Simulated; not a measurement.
**A run on InGaAs$_{2}$ that went wrong**

The input below was meant for crystalline InGaAs$_{2}$, with PBE, plane waves and PAW.

```yaml
crystal:
  lattice:
    - [2.1144150349, 1.2207580896, 6.9005105933]
    - [-2.1144150349, 1.2207580896, 6.9005105933]
    - [0.0, -2.4415161791, 6.9005105933]
  atoms:
    - { symbol: In, position: [0.624858, 0.624858, 0.624858] }
    - { symbol: Ga, position: [0.124789, 0.124789, 0.124789] }
    - { symbol: As, position: [0.00475, 0.00475, 0.00475] }
    - { symbol: As, position: [0.495604, 0.495604, 0.495604] }
basis:
  ecutwfc: 420
kpoints:
  mp_grid: { grid: [1, 1, 1] }
hamiltonian:
  xc: pbe
scf:
  occupations: { method: gaussian, width: 0.1 }
output:
  forces: true
  stress: true
  eigenvalues: true
```

Command:

```bash
dft run input.yaml --threads 1 --pin off --max-ram 2560MiB --backend cpu --events-out ev --progress --plain --runs-dir out
```

The program printed (HF is the Harris–Foulkes energy, dr2 the density residual in eV):

```text
Pseudopotential: As, paw, valence charge 15, recommended cutoff 420 eV (normal)
Crystal: 4 atoms, lattice volume = 106.869 Å³
Basis set: ecut = 420 eV, 2093 PW (Γ), FFT grids on a1−a3, a2−a3, a3, exchange–correlation on 60×60×100 points (8 copies of the dense FFT grid, shifted against one another)
Bands: 34, of which v1, the nominal top of the filled ones, is band 28 counted from 1 (27 counted from 0)
Symmetry: 6 space group operations
Space group: R3m (ITA 160), of the structure as read, at distance tolerance 4.7e-5 Å
k-points: 1
Initial density: superposition of atomic densities, corrected by the library's trained network
SCF iter   1: HF=-19078.330369 eV  Δρ=3.53e-2  dr2=4.65e0
SCF iter   2: HF=-19078.227670 eV  Δρ=4.43e-2  dr2=2.91e0
SCF iter   3: HF=-19077.944207 eV  Δρ=2.42e-2  dr2=1.16e0
automatic band count: iteration 3 solves 33 bands in place of 34: the levels show a gap, and the empty bands left out lie too high to hold charge; the band table lists the bands solved (type scf.n_extra_bands for more)
automatic band count: iteration 3 solves 34 bands in place of 33: the fill leaves degenerate levels part filled, so the SCF keeps every band
SCF iter   4: HF=-19077.828361 eV  Δρ=1.43e-2  dr2=6.84e-1
   ...
SCF iter  20: HF=-19077.763898 eV  Δρ=1.30e-5  dr2=4.72e-7
SCF iter  21: HF=-19077.763898 eV  Δρ=1.09e-5  dr2=2.17e-7
SCF iter  22: F=-19077.763898 eV  HF=-19077.763898 eV  Δρ=3.21e-6  dr2=1.63e-8
SCF 1 converged in 22 iterations: F = -19077.763898 eV  dr2 = 1.63e-8
SCF converged after 22 iterations
Free energy (F): -19077.763898 eV
E sigma→0 (E₀):  -19077.686886 eV
Entropy (-TS):   -0.154025 eV (-38.506 meV/atom)
Fermi energy:    7.841856 eV
--- Forces (eV/Å), atoms counted from 1 ---
  atom   1  In    -0.00000000    -0.00000000    -2.51045109
  atom   2  Ga    -0.00000000    -0.00000000    -0.93341289
  atom   3  As     0.00000000     0.00000000     3.32034509
  atom   4  As     0.00000000     0.00000000     0.12360854
--- Stress (GPa, compression-positive) ---
       44.219624      -0.000000       0.000000
        0.000000      44.219624      -0.000000
        0.000000      -0.000000      19.145897
  P = ⅓ Tr σ = 35.8617 GPa (358.617 kbar)
```

Task: Which fault does the input hold?
A. One k-point for a metal
B. A total moment locked at a wrong value
C. An SCF threshold too tight for the iterations allowed
D. No empty bands beside a smearing
E. A key that the program doesn't know

Result: A. One point can't sample a Fermi surface. The cure is a converged mesh.

Mended input, as a difference:

```diff
 kpoints:
-  mp_grid: { grid: [1, 1, 1] }
+  mp_grid: { grid: [12, 12, 12] }
```

The mended run converges, with a pressure of -0.09 GPa, a largest force of 0.058 eV/Å, no gap. The faulty run's energy lay 4.13 eV per atom higher.

The mended run took 82 s on 1 thread of Arm Neoverse V1, with other jobs on the host, peak memory 0.69 GiB.

The bands only touch here, so at this level the crystal is a zero-gap semiconductor or semimetal, not an ordinary metal; spin–orbit coupling, left out, can open or move such a gap.